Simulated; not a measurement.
Write a Python script for the program, Python API that makes a point defect in a supercell of La₂O₃, space group P-3m1. Settings (first run): PBE, PAW, the default cutoff (420 eV here), 3×3×2 k-points, Fermi-Dirac smearing of 0.02 eV.

```cif
data_structure
_symmetry_space_group_name_H-M 'P 1'
_symmetry_Int_Tables_number 1
_cell_length_a 3.9308
_cell_length_b 3.9308
_cell_length_c 6.1120
_cell_angle_alpha 90.000
_cell_angle_beta 90.000
_cell_angle_gamma 120.000
_cell_volume 81.78
loop_
_atom_site_label
_atom_site_type_symbol
_atom_site_fract_x
_atom_site_fract_y
_atom_site_fract_z
_atom_site_occupancy
La1 La 0.66667 0.33333 0.75376 1
La2 La 0.33333 0.66667 0.24624 1
O1 O 0.66667 0.33333 0.35411 1
O2 O 0.33333 0.66667 0.64589 1
O3 O 0.00000 0.00000 0.00000 1
```

Script `la2o3_defect.py`:
```python
"""Point defect (vacancy) in La2O3."""

import dft as az
import numpy as np


def main() -> None:
    lattice = az.Lattice.of(
        (3.930778, 0.0, 0.0),
        (-1.965389, 3.404153, 0.0),
        (0.0, 0.0, 6.111954),
    )
    sites = [
        ("La", (2 / 3, 1 / 3, 0.753764)),
        ("La", (1 / 3, 2 / 3, 0.246236)),
        ("O", (2 / 3, 1 / 3, 0.354109)),
        ("O", (1 / 3, 2 / 3, 0.645891)),
        ("O", (0.0, 0.0, 0.0)),
    ]
    cell = az.Crystal(lattice=lattice)
    for symbol, position in sites:
        cell = cell.atom(symbol, position)
    host = cell.supercell(2, 2, 1)
    defective = host.vacancy("La", at=(1 / 3, 2 / 3, 0.246236))

    def prepare(structure):
        return (
            structure.calculation()
            .functional("pbe")
            .kpoints(3, 3, 2)
            .occupations("fermi_dirac", width=0.02)
            .band_table()
        )


    perfect = prepare(host).run().report
    setup = prepare(defective).forces()
    done = setup.run()
    data = done.report

    n_host, n_defect = len(perfect["lattice"]["sites"]), len(data["lattice"]["sites"])
    print(f"perfect cell: {n_host} atoms, F = {perfect['free_energy_ev']:.4f} eV")
    print(f"defect cell:  {n_defect} atoms, F = {data['free_energy_ev']:.4f} eV")
    # chemical potentials are still to be added to this difference
    print(f"difference {data['free_energy_ev'] - perfect['free_energy_ev']:.4f} eV (no chemical potentials)")

    pull = np.linalg.norm(data["forces_ev_ang"], axis=1)
    for atom in np.argsort(-pull)[:5]:
        print(f"force on {done.lattice.sites[atom].symbol}{atom}: {pull[atom]:.3f} eV/A")

    for label, run in (("perfect", perfect), ("defect", data)):
        levels, filled = np.array(run["eigenvalues_ev"][0]), np.array(run["occupations"][0])
        top = int(np.argmin(np.abs(levels - run["fermi_energy_ev"])))
        window = slice(max(top - 3, 0), top + 4)
        print(label, "levels near E_F at the first k-point:", ", ".join(f"{e - run['fermi_energy_ev']:.2f} ({f:.2f})" for e, f in zip(levels[window], filled[window])))


if __name__ == "__main__":
    main()
```

Running `python la2o3_defect.py` prints:
```text
DeckWarning: basis.ecutwfc = 420 eV, auto-derived from the records' recommended cutoffs: set by La (normal level)
perfect cell: 20 atoms, F = -56848.2288 eV
defect cell:  19 atoms, F = -50584.6081 eV
difference 6263.6206 eV (no chemical potentials)
force on O3: 1.278 eV/A
force on O8: 1.278 eV/A
force on O18: 1.278 eV/A
force on La4: 1.112 eV/A
force on La0: 1.112 eV/A
perfect levels near E_F at the first k-point: -2.23 (2.00), -2.23 (2.00), -2.05 (2.00), 1.91 (0.00), 1.91 (0.00), 1.91 (0.00), 2.35 (0.00)
defect levels near E_F at the first k-point: -0.18 (2.00), -0.06 (1.91), -0.06 (1.91), -0.03 (1.67), 0.19 (0.00), 3.99 (0.00), 4.09 (0.00)
```
(Warnings from the package without file and line.)

Absolute energies stand on the zero of these potentials, so only differences at equal settings mean something. A total without «per atom» is that of the whole cell that was run. The cell holds an odd number of electrons and is run without spin, so a magnetic state may lie lower. Extra carriers fill band states at a few k-points, so forces and energy hang on the mesh. The computed bands are complete only to about 2.9 eV above the Fermi level. The atoms stand at ideal sites; relaxing them can change energy and levels by an eV or more. The difference holds no chemical potentials. Each cell's levels count from its own Fermi level and aren't aligned; one k-point can hide that the defect cell is metallic. The structure comes from a database of computed cells and needn't be a stable or known phase. Levels are Kohn-Sham eigenvalues on this mesh, without spin-orbit coupling. The supercell is small, so the defect meets its images and the energies aren't those of an isolated defect; a partly filled defect level may also lower its energy by spin or distortion. For a charged cell the difference holds no correction, alignment or term for the electrons' reservoir. Hardware and time: 34 s on 1 thread of AMD EPYC 7R32 (Zen 2) (shared host), peak memory 0.73 GiB.
